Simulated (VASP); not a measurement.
Runs of VASP 6.6.1 on HfPbO3. The structure is cubic, space group Pm-3m (No. 221). Conventional cell: a = 4.155 Å, b = 4.155 Å, c = 4.155 Å, α = 90.00°, β = 90.00°, γ = 90.00°. Around Pb (site symmetry m-3m) lie 12 O at 2.94 Å. Hf (site symmetry m-3m) is surrounded by 6 O at 2.08 Å. Around O (site symmetry 4/mmm) lie 2 Hf at 2.08 Å. The cell comes from a database or a generator and needn't be the stable form of this composition.

```tsv
task	level	potentials or basis	spin	cell	k mesh	cutoff (eV)	smearing	atoms held fixed (from 0)	k mesh for the DOS	occupations for the DOS	gap on the mesh (eV)	pressure (GPa)
single point	PBE	VASP PAW PBE potentials, release 54 (Pb_d, Hf_pv, O)	off	as given	7 × 7 × 7	520	gaussian 0.02 eV	-	-	-	2.70	(a)
relaxation of the atoms	PBE	VASP PAW PBE potentials, release 64 (Pb_d, Hf_pv, O_s)	collinear, ferromagnetic start, SOC	atoms relaxed from: volume scaled by 0.88	5 × 5 × 5	400	gaussian 0.01 eV	[0]	-	-	-	27.4
dielectric tensor	PW91	VASP PAW PBE potentials, release 64 (Pb_d, Hf_pv, O)	off	as given	7 × 7 × 7	520	fermi-dirac 0.05 eV	-	-	-	2.70	-
electron localisation function	r2SCAN+rVV10	VASP PAW PBE potentials, release 64 (Pb, Hf, O)	off	as given	7 × 7 × 7	500	gaussian 0.05 eV	-	-	-	3.09	-7.2
density of states	BLYP	VASP PAW PBE potentials, release 64 (Pb_d, Hf_pv, O)	off	as given	7 × 7 × 7	520	tetrahedron	-	-	-	2.79	(b)
```

Question: Estimate the missing entries.

Answer: (a) -0.4; (b) 4.8.

Caveats: spin-orbit coupling is left out, which as a rule narrows the gap of such compounds by several tenths of an eV (some runs); an odd mesh through Γ misses points on the zone boundary, where band edges often lie (some runs); the PAW data sets were made with another functional, which shifts forces and pressure a little (some runs); the relaxation stopped at its first step, so nothing moved (some runs).

A k mesh can miss the band edges, and rows without SOC leave out spin-orbit coupling on Hf, Pb.

The runs don't all hold the same shells in valence.

Time and hardware: 5 timed runs behind this (inputs of 5 atoms) needed 21 s to 5.9 min of wall time each (median 1.8 min), on one MPI rank of AMD EPYC 9R45 (Zen 5). For example: PBE single point, 21 s; PBE relaxation with spin-orbit coupling, 1.8 min. Launch command of the longest: `mpirun -np 1 vasp_std > vasp.out`. The times give a sense of scale, and aren't a controlled comparison. The hosts were shared, so the times are rough.
